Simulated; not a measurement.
**Calculated O-17 nuclear quadrupole resonance for H2SO4**

Cell: a computed structure from the Materials Project (it need not be an observed phase).

Space group C2/c (No. 15); a = 8.1026, b = 4.6449, c = 8.5322 Å, β = 111.76°.

```csv
site,Wyckoff,site symmetry,x,y,z
H,8f,1,0.3671,0.1515,0.8649
S,4e,2,0.5000,0.4277,0.7500
O7,8f,1,0.4899,0.2274,0.8897
O11,8f,1,0.1605,0.0876,0.8236
```

One atom of each set is listed; the run and its k-mesh use a cell of 14 atoms with edges of 4.67, 4.67, 8.53 Å.

Method: Kohn–Sham DFT, r2SCAN, plane waves and PAW (field gradients read without the response of the frozen cores, which leaves them typically 4 to 6 % off), scalar-relativistic, 500 eV cutoff, Γ-centred 5×5×3 k-points, Fermi–Dirac smearing 0.02 eV.

O-17: I = 5/2, Q = -25.58 mb (year-2017 value). Static lattice, zero field.

Question: At which frequencies do the O-17 NQR lines lie?

Answer: For I = 5/2 and η = 0 the lines are 3|C_Q|/20 and twice that; η pulls their ratio below 2. At large η the states mix, and weaker lines appear at sums of the main ones; lines under 5 % of the strongest are left out.

```csv
site,atoms,V_zz (10²¹ V/m²),C_Q (MHz),η,line frequencies (MHz)
O7,4,15.60,-9.65,0.79,"2.22, 2.64, 4.86"
O11,4,13.47,-8.33,0.06,"1.25, 2.50"
```

At O11 V_zz points along its bond to S (within 2°).

The largest force is 0.3 eV/Å, so the atoms aren't at the calculated equilibrium and relaxing them would move these values.

Hardware: 1 thread of AMD EPYC 9R14 (Zen 4) (x86_64; 16 cores open to the job, memory cap 3.0 GiB, no GPU), a shared host with a load of 0.3 a core. Wall time 14 s, CPU time 14 s, peak memory 0.84 GiB.
